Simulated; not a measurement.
**MgF2: strain energy, fitted**

MgF2, P4_2/mnm, a = 4.698 Å, c = 3.093 Å. The program: PBE, PAW, 420 eV, Γ-centred 6×6×8 mesh on 6 atoms, Gaussian smearing 0.02 eV; no spin polarisation. Series: shear of c along a, cell held, atoms relaxed; x is the strain in per cent (engineering shear). y is the free energy over the unstrained cell, V0 = 11.376 Å³/atom. Symmetry makes y even in x.

```tsv
x (%)	y (meV/atom)
0.0	0.00
1.5	0.41
3.0	1.61
4.5	3.62
6.0	6.45
9.0	?
```

Q: Fit y = c2 x² + c4 x⁴ to the other rows, turn c2 into a modulus, and predict the missing energy.

A: Least squares on the rows shown. y = 0.1786 x² + 1.488×10⁻⁵ x⁴. In eV per unit strain² c2 is 1.786; this is the shear stiffness (E = ½ C V0 γ²): 2 × 1.786 × 160.2 / (11.376) = 50 GPa. At x = 9.0 the fit asked for gives 14.56 meV/atom. The run gave 14.49 meV/atom, so the fit is 0.07 meV/atom too high, a small miss on the scale of the series. The form still works here, 50 % of the fitted range beyond its end.

Time and hardware: 12 of the runs behind this (inputs of 6 atoms) needed 2.5 to 48 s of wall time each (median 32 s), on one thread of AMD EPYC 7R43 (Zen 3) or Intel Xeon 6975P-C (Granite Rapids). The hosts were shared, so the times are rough. The program was a development build.
